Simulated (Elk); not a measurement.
**Ge: single point with PBEsol**

Crystal: Ge.

```
Ge
1.0
    -2.57449    2.57449    1.39741
     2.57449   -2.57449    1.39741
     2.57449    2.57449   -1.39741
Ge
2
Direct
  0.50000 0.50000 0.00000
  0.25000 0.75000 0.50000
```

This isn't the form of Ge at room conditions, which is diamond.

| Property | Result |
| --- | --- |
| Program | Elk 11.2.3 (patched build) |
| Task | single point |
| Functional | PBEsol |
| Potentials or basis | APW+lo converged |
| rgkmax | 10 |
| k mesh | 11 × 11 × 11 |
| Occupations | fermi-dirac, width 0.05 eV |
| Spin | no spin polarisation |
| tasks | [0, 33, 43, 53] |
| Muffin-tin radii | Ge 2.36 bohr |
| gmaxvr | 20 |
| lmaxapw | 10 |
| lmaxo | 10 |
| nrmtscf | 1.5 |
| nxlo | 2 |
| lorbcnd | yes |
| nempty | 8 |
| epspot | 1e-06 |
| epsengy | 1e-05 |
| maxscl | 120 |
| tforce | yes |
| tshift | no |

| Item | Value |
| --- | --- |
| Band gap on the k mesh | none (metal or under the smearing width) |
| Density of states at the Fermi level | 1.03 states/eV per cell |

Levels at points of the mesh, in eV from the Fermi level:
| k point | band 12 | band 13 | band 14 | band 15 | band 16 | band 17 |
| --- | --- | --- | --- | --- | --- | --- |
| (0.00, 0.00, 0.00) | -4.09 | -2.36 | -2.36 | 3.21 | 7.57 | 7.57 |

Run time: 5.1 min on 2 threads of Arm Neoverse V2, on a shared host, peak memory 0.24 GiB.

Caveat: some core charge leaks from the spheres.
